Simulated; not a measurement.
What moves the pressure of LaAs?

```xyz
2
Lattice="0.0000 3.0625 3.0625 3.0625 0.0000 3.0625 3.0625 3.0625 0.0000" Properties=species:S:1:pos:R:3 pbc="T T T"
La    0.0000    0.0000    0.0000
As    3.0625    3.0625    3.0625
```

Atom numbers follow the list: La1, As2.

The cell is COD entry 9008656, as deposited and not checked against the literature; nothing was relaxed.

Computed with DFT, PBE, all-electron LAPW, scalar-relativistic.

Numerical set-up: a Γ-centred 12×12×12 k mesh, Fermi–Dirac smearing of 0.05 eV, basis error target 1 meV/atom, no spin polarisation.

Spin–orbit coupling is off unless a change turns it on.

In this reference run the pressure is 2.4 GPa (positive in compression). Each change below is made alone, on the same k mesh, with fractional coordinates held unless an atom is moved; x, y and z are the Cartesian axes.

(1) Order the changes by the shift of the pressure, most negative first.
A. functional r2scan
B. functional lda
C. spin-orbit coupling on
D. no relativity
E. functional pbesol
F. volume scaled by 1.02

## Answers

(1) B (-4.5 GPa), E (-2.9 GPa), F (-1.4 GPa), C (0.0 GPa), A (+0.4 GPa), D (+1.6 GPa).

Run times: 7 timed runs behind this (inputs of 2 atoms) needed 8.4 s to 3.4 min of wall time each (median 20 s), on one thread (processor not recorded). The program was a development build.
